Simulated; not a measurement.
**Bands of NiSe**

```
Ni Se
1.0
     3.65627    0.00000    0.00000
    -1.82814    3.16643    0.00000
     0.00000    0.00000    5.24951
Ni Se
2 2
Direct
  0.00000 0.00000 0.00000
  0.00000 0.00000 0.50000
  0.33333 0.66667 0.25000
  0.66667 0.33333 0.75000
```

Atom numbers follow the list: Ni1, Ni2, Se3, Se4.

Structure from Materials Project entry mp-662 (possibly hypothetical), not relaxed further.

Spin polarisation is left out, and whether a magnetic state lies lower isn't shown here.

Theory: DFT, r2SCAN, all-electron LAPW, scalar-relativistic.

The runs use a Γ-centred 10×10×6 k mesh, Fermi–Dirac smearing of 0.05 eV, basis error target 1 meV/atom, no spin polarisation.

Points in fractions of the reciprocal vectors of this cell: Γ (0, 0, 0), M (0.5, 0, 0), K (0.333, 0.333, 0), A (0, 0, 0.5), L (0.5, 0, 0.5), H (0.333, 0.333, 0.5). The path joins them by straight lines in the order Γ–M–K–Γ–A–L–H–A–L; legs that retrace an earlier one aren't tabulated. Energies are in eV from the Fermi level.

Metal or insulator at this level of theory?

No gap opens: metallic or semimetallic.

Tabulate bands 40 to 45, counted from the lowest band of the run, along the path.


```
k (1/Å)  point  band 40  band 41  band 42  band 43  band 44  band 45
   0.00      Γ    -1.38    -0.34    -0.03     1.56     1.56     3.28
   0.25           -1.38    -0.39     0.35     0.81     1.51     4.33
   0.50           -1.39    -0.60    -0.12     0.76     1.59     4.66
   0.74           -1.40    -1.08    -0.69     0.73     1.78     4.43
   0.99      M    -1.41    -1.41    -0.83     0.64     1.86     4.45
   1.14           -1.42    -1.41    -0.76     0.54     1.40     4.57
   1.28           -1.45    -1.39    -0.57     0.22     0.62     3.72
   1.42           -1.48    -1.16    -0.39    -0.28     0.03     3.23
   1.56      K    -1.50    -0.78    -0.78    -0.25    -0.25     3.08
   1.85           -1.46    -1.03    -0.07     0.00     0.13     3.60
   2.14           -1.41    -0.65     0.36     0.54     0.72     5.19
   2.42           -1.38    -0.41     0.43     0.82     1.29     4.66
   2.71      Γ    -1.38    -0.34    -0.03     1.56     1.56     3.28
   2.86           -0.95    -0.47    -0.43     1.51     1.51     3.45
   3.01           -0.81    -0.35    -0.35     1.36     1.36     3.91
   3.16           -1.22     0.23     0.23     1.11     1.11     4.51
   3.31      A    -1.58     0.72     0.72     0.72     0.72     5.09
   3.56           -1.35     0.14     0.14     0.56     0.56     5.45
   3.81           -1.15    -0.35    -0.35     0.20     0.20     4.77
   4.05           -1.54    -0.15    -0.15     0.13     0.13     4.18
   4.30      L    -1.72    -0.31    -0.31     0.42     0.42     3.97
   4.44           -1.74    -0.61    -0.61     0.79     0.79     4.22
   4.59           -1.67    -0.95    -0.95     1.27     1.27     4.90
   4.73           -1.53    -1.18    -1.18     1.57     1.57     5.71
   4.87      H    -1.39    -1.33    -1.33     1.68     1.68     6.19
   5.16           -1.66    -1.04    -1.04     1.24     1.24     5.72
   5.45           -1.15    -0.83    -0.83     0.51     0.51     5.48
   5.73           -1.29    -0.02    -0.02     0.52     0.52     5.57
   6.02      A    -1.58     0.72     0.72     0.72     0.72     5.09
```

Timing: the run behind this (4 atoms in its input) took 1.8 min of wall time on one thread (processor not recorded). The program was a development build.
